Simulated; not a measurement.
# Ir, relaxed

The start is Ir, a crystal from a database, its volume scaled a little. Where does it settle when we relax cell and atoms, and what is it like there?

The COD entry's cell or inner coordinates are ideal or old and differ from later refinements, so a difference from it is no clean test against experiment.

Computed, not measured: unnamed code, DFT, r2SCAN, no spin polarisation, plane waves, PAW.

**1. The structure**

The structure is cubic, space group Fm-3m (No. 225). The conventional cell has a = 3.839 Å, b = 3.839 Å, c = 3.839 Å, α = 90.00°, β = 90.00°, γ = 90.00°. Around Ir (site symmetry m-3m) lie 12 Ir at 2.71 Å.

Its coordinates follow in the input file.

It starts from an earlier solution of the starting cell (checkpoint.read).

**2. Relaxing**

input.yaml reads:

```yaml
crystal:
  lattice:
    - [0.0, 1.91938303, 1.91938303]
    - [1.91938303, 0.0, 1.91938303]
    - [1.91938303, 1.91938303, 0.0]
  atoms:
    - { symbol: Ir, position: [0.0, 0.0, 0.0] }
  symmetry: { tolerance: 0.0003 }
kpoints:
  mp_grid: { grid: [15, 15, 15], shift: [0, 0, 0] }
magnetization:
  spin_polarized: false
scf:
  occupations: { method: gaussian, width: 0.0272 }
  lower_state_search: "off"
hamiltonian:
  pseudopotentials: { kind: paw }
  xc: r2scan
basis:
  ecutwfc: 500
  fft_grid_basis: typed
relax:
  max_steps: 60
  cell: { p_target: 0.0 }
output:
  forces: true
  stress: true
  eigenvalues: true
  bader: true
  populations: true
  elf: true
  write_potential: true
  volumetric_format: npy
  dos:
    e_range: [-12, 8]
    de: 0.05
    projected: { site_lists: { Ir: [Ir] } }
  write_density: true
checkpoint:
  read: saved_state
```

Started as:

```sh
$ dft run input.yaml --threads 2 --pin off --max-ram 3584MiB --backend cpu --events-out ev --progress --plain --runs-dir out
```

**Question.** What will these runs give? Wanted: moves; energy gained; largest move; cell; volume; pressure at the end; character.

**Answer**, as computed:

| quantity | value |
| --- | --- |
| moves | 1 |
| energy gained | 0.2 meV/atom |
| largest move | 0.00 Å |
| space group (0.01 Å), before / after | Fm-3m / Fm-3m |
| cell | a = 2.718 Å, b = 2.718 Å, c = 2.718 Å, α = 60.00°, β = 60.00°, γ = 60.00° |
| volume | 14.20 Å³/atom (+0.4 %) |
| pressure at the end | -0.02 GPa |
| character | metal |
| density of states, mean within 0.25 eV of the Fermi level | 0.88 per eV per cell |

What this shows: The volume grew by 0.4 %, and the atoms end where they began within the cell. The cell is metallic; within 0.25 eV of the Fermi level the density of states averages 0.88 per eV per cell, mostly Ir d (96 %).

Measured lattice constant a of Ir: 3.837 Å (powder; “Phase stability and electronic structure of iridium metal at the megabar range”, 2019, pmc:6586894). This calculation gives 3.844 Å (+0.2 %). 2 values of this kind are on record in papers (3.837 to 3.838 Å); this one was drawn at random among those near their median, those with a stated uncertainty first. The calculation has no thermal expansion or zero-point motion, which count for tenths of a per cent.

**Sources of the measured values.**

Iridium (fcc metal, Fm-3m): electronic spectra and dielectric response

Iridium is a face-centred cubic metal held together largely by a broad, partly filled 5d band that crosses the Fermi level, so its low-energy optical response joins free-carrier and interband parts. Reflectivity of a sputtered polycrystalline film on oxidised silicon at room temperature, analysed by Kramers–Kronig transformation and Drude–Lorentz fitting, gives a bound-charge dielectric constant at zero frequency of 48 ± 10 [3]. This excludes the Drude term and corresponds to the interband part of a calculated response. Because the crystal is cubic, the film gives the same optical information as a single crystal [3]. The interband absorption peaks include those at 1.0, 1.9, 3.1 and 4.2 eV; they are assigned to transitions from occupied to empty 5d bands with the help of a calculated density of states [3].

Valence-band photoemission on iridium powder places the d-band centre at −3.99 eV relative to the Fermi level [4]. The spectrum samples occupied states only, so a centre taken over the whole d band would lie higher.

The empty 5d states appear at the L₃ edge. The fitted white-line maximum of a powder at room temperature is at 11218.1 ± 0.1 eV [1], while the first derivative for a metal foil gives a threshold of 11215.8 eV [2]. The two mark different points of the edge and need not coincide.

For the metallic component of the 4f₇/₂ and 4f₅/₂ core levels, photoemission gives about 61.0 and 64.0 eV in an anodised Ir(Ni) film on glassy carbon [5], and 60.8 and 63.8 eV in a partly oxidised film grown by atomic layer deposition on NiO/Ni/ZrO₂/n-Si [6]. The spin-orbit splitting is 3.0 eV in both.

Sources

[1] "Spin-Orbit Coupling in Iridium-Based 5d Compounds Probed by X-ray Absorption Spectroscopy" (2012, arXiv:1205.6540)
[2] "Iridium Single Atoms to Nanoparticles: Nurturing the Local Synergy with Cobalt‐Oxide Supported Palladium Nanoparticles for Oxygen Reduction Reaction" (2024, doi:10.1002/advs.202404076)
[3] "Dielectric constants of Ir, Ru, Pt, and IrO2: Contributions from bound charges" (2006, arXiv:cond-mat/0607027)
[4] "Sub-10-nm-sized Au@AuxIr1−x metal-core/alloy-shell nanoparticles as highly durable catalysts for acidic water splitting" (2024, doi:10.1093/nsr/nwae056)
[5] "Oxygen Evolution Reaction at IrO2/Ir(Ni) Film Electrodes Prepared by Galvanic Replacement and Anodization: Effect of Precursor Ni Film Thickness" (2019, doi:10.3390/molecules24112095)
[6] "Atomically dispersed iridium catalysts on silicon photoanode for efficient photoelectrochemical water splitting" (2023, doi:10.1038/s41467-023-36335-0)

From “Phase stability and electronic structure of iridium metal at the megabar range”, 2019, pmc:6586894, for a powder of Ir: lattice constant a 3.837 ± 0.001 Å.

Cost: the run behind this took 11 s of wall time on 2 threads of Arm Neoverse V1. The host was shared with other jobs. The program was a development build.
